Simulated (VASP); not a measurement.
Write the native input for VASP 6.6.1 that does the following.

| Quantity | Value |
| --- | --- |
| Task | band structure |
| Functional | PBE |
| Potentials or basis | VASP PAW PBE potentials, release 64 (Cu_sv_GW, O_GW) |
| Cutoff | 600 eV |
| k mesh | 10 × 10 × 5 |
| Occupations | fermi-dirac, width 0.05 eV |
| Spin | no spin polarisation |
| Further INCAR settings | ALGO = Fast; EDIFF = 1e-07 |

The system is CuO (Tenorite).

```
Cu O
1.0
     2.34465   -1.71340    0.00000
     2.34465    1.71340    0.00000
    -0.86055    0.00000    5.05944
Cu O
2 2
Cartesian
  0.7420 -0.8457 2.5297
  1.1723 0.8457 0.0000
  1.6421 0.2841 3.8133
  2.0724 -0.2841 1.2836
```

These files were run (other wordings do the same):

POSCAR

```
CuO
1.0
    2.3446500000     -1.7134000000      0.0000000000
    2.3446500000      1.7134000000      0.0000000000
   -0.8605543552      0.0000000000      5.0594363927
Cu O
2 2
Direct
    0.4968000000      0.0032000000      0.5000000000
    0.0032000000      0.4968000000      0.0000000000
    0.4056000000      0.5714000000      0.7537000000
    0.5714000000      0.4056000000      0.2537000000
```

INCAR.step1

```
SYSTEM = CuO
ALGO = Fast
EDIFF = 1E-7
ENCUT = 600
GGA = PE
ISIF = 2
ISMEAR = -1
LASPH = .True.
LCHARG = .True.
LMAXMIX = 4
LREAL = .False.
LWAVE = .False.
NELM = 60
PREC = Accurate
SIGMA = 0.05
```

KPOINTS.step1

```
k-points
0
Gamma
  10 10 5
  0 0 0
```

INCAR.step2

```
SYSTEM = CuO
ALGO = Fast
EDIFF = 1E-7
ENCUT = 600
GGA = PE
ICHARG = 11
ISIF = 2
ISMEAR = 0
LASPH = .True.
LCHARG = .False.
LMAXMIX = 4
LREAL = .False.
LWAVE = .False.
NELM = 60
PREC = Accurate
SIGMA = 0.05
```

KPOINTS.step2

```
path GYFLI,I1ZF1,YX1,XGN,MG
10
line-mode
reciprocal
 0.0000000000  0.0000000000  0.0000000000  G
-0.5000000000 -0.5000000000  0.0000000000  Y

-0.5000000000 -0.5000000000  0.0000000000  Y
-0.5249462874 -0.5249462874  0.3256415493  F

-0.5249462874 -0.5249462874  0.3256415493  F
-0.5000000000 -0.5000000000  0.5000000000  L

-0.5000000000 -0.5000000000  0.5000000000  L
-0.6336780905 -0.3663219095  0.5000000000  I

-0.3663219095  0.3663219095  0.5000000000  I1
 0.0000000000  0.0000000000  0.5000000000  Z

 0.0000000000  0.0000000000  0.5000000000  Z
-0.4750537126 -0.4750537126  0.6743584507  F1

-0.5000000000 -0.5000000000  0.0000000000  Y
-0.6126314136 -0.3873685864  0.0000000000  X1

-0.3873685864  0.3873685864  0.0000000000  X
 0.0000000000  0.0000000000  0.0000000000  G

 0.0000000000  0.0000000000  0.0000000000  G
-0.5000000000  0.0000000000  0.0000000000  N

-0.5000000000  0.0000000000  0.5000000000  M
 0.0000000000  0.0000000000  0.0000000000  G
```

Potentials or basis: VASP PAW PBE potentials, release 64 (Cu_sv_GW, O_GW).

The run is started by

```console
$ cat potpaw_PBE.64/Cu_sv_GW/POTCAR potpaw_PBE.64/O_GW/POTCAR > POTCAR
$ cp INCAR.step1 INCAR
$ cp KPOINTS.step1 KPOINTS
$ mpirun -np 1 vasp_std > vasp.out
$ cp INCAR.step2 INCAR
$ cp KPOINTS.step2 KPOINTS
$ mpirun -np 1 vasp_std > vasp.out
```

Results of the run:

* Band gap along the path: none (metal or under the smearing width)

Caveat: the log is that of the step along the path at fixed density, whose energy, stress, charges and moments have no meaning; the run has no spin polarisation; semilocal functionals often make such compounds metallic where correlation or magnetic order opens a gap, which also shifts bond lengths.

Run time: 5.2 min on 1 thread of Intel(R) Xeon(R) 6975P-C (Granite Rapids) (shared host), peak memory 0.32 GiB.
